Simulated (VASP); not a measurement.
Here is a VASP 6.6.1 calculation.

File INCAR:

```
PREC = Accurate
ENCUT = 520
EDIFF = 1E-7
ISMEAR = 0
SIGMA = 0.011
LREAL = False
LASPH = True
NELM = 60
ALGO = Normal
ISIF = 2
LWAVE = False
LCHARG = False
GGA = PE
```

KPOINTS

```
regular mesh
0
Gamma
  8 8 4
```

Contents of POSCAR:

```
GaP
1.0
    3.8417188846      0.0000000000      0.0000000000
   -1.9208594423      3.3270261483      0.0000000000
    0.0000000000      0.0000000000      6.3329327300
Ga P
2 2
Direct
    0.3333333333      0.6666666667      0.0000544900
    0.6666666667      0.3333333333      0.5000544900
    0.3333333333      0.6666666667      0.3739455100
    0.6666666667      0.3333333333      0.8739455100
```

Potentials or basis: VASP PAW PBE potentials, release 64 (Ga_d, P).

Run with:

```bash
$ cat potpaw_PBE.64/Ga_d/POTCAR potpaw_PBE.64/P/POTCAR > POTCAR
$ mpirun -np 1 vasp_std > vasp.out
```

(1) What does it give for the pressure?

(2) Predict the band gap on the k mesh.

Results:

(1) 2.5 GPa.

(2) 1.37 eV, direct.

Run time: the PBE single point behind this (4 atoms in its input) took 1.7 min of wall time on one MPI rank of Intel Xeon Platinum 8375C (Ice Lake). The host was shared with other jobs, which can slow a run.
